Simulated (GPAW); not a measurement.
A run of GPAW 26.7.0 is set up as follows.

Contents of run.py:

```python
from ase.eos import EquationOfState
from ase.io import Trajectory, read
from ase.units import GPa
from gpaw import GPAW, PW

atoms = read('Au.cif')

traj = Trajectory('eos.traj', 'w')
volumes, energies = [], []
for x in [0.94, 0.96, 0.98, 1.0, 1.02, 1.04, 1.06]:
    a = atoms.copy()
    a.set_cell(atoms.cell * x**(1 / 3), scale_atoms=True)
    calc = GPAW(mode=PW(600),
                xc={'name': 'optPBE-vdW', 'backend': 'libvdwxc'},
                kpts={'size': (11, 11, 11), 'gamma': True},
                occupations={'name': 'fermi-dirac', 'width': 0.05},
                nbands=14,
                convergence={'density': 1e-05, 'energy': 1e-05},
                maxiter=150,
                txt=f'eos-{x:.2f}.txt')
    a.calc = calc
    energies.append(a.get_potential_energy(force_consistent=True))
    volumes.append(a.get_volume())
    calc.write(f'eos-{x:.2f}.gpw')
    traj.write(a)
    print(f'{x:.2f} {volumes[-1]:10.4f} A^3 {energies[-1]:14.6f} eV', flush=True)

v0, e0, B = EquationOfState(volumes, energies, eos='birchmurnaghan').fit()
print(f'V0 = {v0:.4f} A^3, E0 = {e0:.6f} eV, B0 = {B / GPa:.2f} GPa')
```

File Au.cif:

```cif
data_Au
_cell_length_a 2.87792460
_cell_length_b 2.87792460
_cell_length_c 2.87792460
_cell_angle_alpha 60.00000000
_cell_angle_beta 60.00000000
_cell_angle_gamma 60.00000000
_space_group_name_H-M_alt 'P1'
_space_group_name_Hall 'P 1'
_space_group_IT_number 1
loop_
_space_group_symop_operation_xyz
'x,y,z'
loop_
_atom_site_label
_atom_site_type_symbol
_atom_site_symmetry_multiplicity
_atom_site_Wyckoff_symbol
_atom_site_fract_x
_atom_site_fract_y
_atom_site_fract_z
_atom_site_occupancy
Au1 Au 1 a 0.0000000000 0.0000000000 0.0000000000 1
```

Potentials or basis: GPAW PAW data sets (gpaw-data 1.2.1), pw.

Command:

```bash
$ OMP_NUM_THREADS=1 python run.py
```

(1) What does it give for the equilibrium volume?

(2) What does it give for the bulk modulus?

Answers

(1) 18.99 Å³/atom (rough: see the caveat).

(2) 119 GPa (rough).

Caveat: with this Au data set, volumes or pressures lay over 1.5 % or 2 GPa off other programs in two to four cells of ten; the minimum lies near or beyond the end of the volumes run; the PAW data sets were made with another functional, which shifts forces and pressure a little.

Run time: the optPBE-vdW equation of state behind this took 43 s (wall time) on one thread of AMD EPYC 9R14 (Zen 4). The host was shared with other jobs.
